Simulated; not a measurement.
Compressing AgF: a fit and a missing row

AgF, Fm-3m, a = 4.960 Å. The program: PBE+D3(BJ), PAW, 420 eV, Γ-centred 14×14×14 mesh on 2 atoms, Gaussian smearing 0.10 eV; no spin polarisation. Symmetry fixes shape and atoms, so the cell is only scaled; pressure is positive in compression.

```
V (Å³/atom) P (GPa)
     13.420        ?
     13.878     7.95
     14.335     4.79
     14.793     2.18
     15.250     0.01
     15.708    -1.79
     16.165    -3.28
     16.775    -4.86
```

Q: Take V0 = 15.250 Å³/atom, count pressures from its P0 = 0.01 GPa, fit the third-order Birch–Murnaghan form to the other rows, and predict the missing pressure.

A: With the Eulerian strain f = ½[(V0/V)^(2/3) − 1] and y = (P − P0)/[3f(1 + 2f)^(5/2)], the form is the line y = B0 + 1.5 B0 (B0′ − 4) f. Rows (f, y): 0.03243, 69.7; 0.02106, 68.2; 0.01025, 67.1; -0.00977, 64.5; -0.01905, 63.4; -0.03078, 61.8. Means f = 0.0006900, y = 65.783; Σ(Δf)² = 0.003003, ΣΔfΔy = 0.3720; the slope is their ratio. y = 65.70 + 123.9 f GPa, so B0 = 65.7 GPa and B0′ = 4 + 2 × (123.9)/(3 × 65.70) = 5.26. At V = 13.420, f = 0.04448, y = 71.21 and P = 11.77 GPa. The run gave 11.78 GPa, so the fit is 0.01 GPa too low, a small miss on the scale of the series.

Cost: 8 runs of about 0.42 core-minutes in all, on Arm Neoverse V2 (shared hosts).